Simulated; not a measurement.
## PbSe: the effect of functional

The system is PbSe.

```
Pb Se
1.0
     3.80938    0.00000    0.00000
     0.00000    3.80938    0.00000
     0.00000    0.00000    3.80938
Pb Se
1 1
Cartesian
  0.0000 0.0000 0.0000
  1.9047 1.9047 1.9047
```

Measurements of this composition are mostly on another form, of space group No. 225.

The cell isn't the ideal one: volume scaled by 1.02.

Alike in all runs:

| Quantity | Value |
| --- | --- |
| Program | unnamed code |
| Task | single point |
| Potentials or basis | all-electron LAPW, scalar-relativistic |
| Cutoff | 153 eV (chosen from the basis error) |
| Basis error allowed | 0.001 eV/atom |
| k mesh | 7 × 7 × 7 |
| Occupations | fermi-dirac, width 0.05 eV |
| Spin | no spin polarisation |

```csv
functional,pressure (GPa)
LDA,-5.6
PBEsol,?
r2SCAN,-1.7
```

Task: What does the run with functional PBEsol give?

Result: Pressure -4.0 GPa.

Wall time of the runs with 2 atoms in the input: PBEsol single point, 6.7 s; LDA single point, 6.9 s; r2SCAN single point, 10 s. They ran on one thread of Arm Neoverse V1. Each time covers all that its run computed. The hosts were shared with other jobs. The program was a development build.
